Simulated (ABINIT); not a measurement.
TiAu:

```
CELL_PARAMETERS angstrom
2.98648 0.00000 0.00000
-1.49324 2.58636 0.00000
0.00000 0.00000 4.55402
ATOMIC_POSITIONS crystal
Au 0.33333 0.66667 0.50000
Ti 0.00000 0.00000 0.00000
```

Measurements of this composition are mostly on another form, of space group No. 51.

Base run:

| Item | Value |
| --- | --- |
| Program | ABINIT 10.8.3 (patched build) |
| Functional | WC |
| Potentials or basis | JTH PAW PBE v2.0 |
| Cutoff | 653 eV |
| k mesh | 10 × 10 × 6 |
| Occupations | fermi-dirac, width 0.05 eV |
| Spin | no spin polarisation |

Its results: band gap on the k mesh none (metal or under the smearing width); pressure -6.3 GPa.

Task: After a change of settings the same cell gave: band gap on the k mesh none (metal or under the smearing width); pressure -1.0 GPa. Which change was it?
A. functional from WC to PBEsol; potentials or basis from JTH PAW PBE v2.0 to PseudoDojo NC SR PBEsol v0.4.1 standard; cutoff from 653 eV to 1143 eV; valence electrons from 23 to 31
B. functional from WC to RPBE
C. functional from WC to AM05
D. functional from WC to PBE

Result: D.

PBE binds less tightly than WC, so the same cell stands under more pressure.

Caveats: the PAW data sets were made with another functional, which shifts forces and pressure a little (some runs).

Cost: 12 timed runs behind this (inputs of 2 atoms) took 79 s to 3.6 min of wall time each (median 89 s), on one thread of Arm Neoverse V1 or Arm Neoverse V2. Of these: PBE single point, 79 s; RPBE single point, 82 s; WC single point, 86 s; AM05 single point, 1.8 min; PBEsol single point (2 runs), 88 s to 2.2 min each. This isn't a like-for-like benchmark. The hosts were shared, so the times are rough.
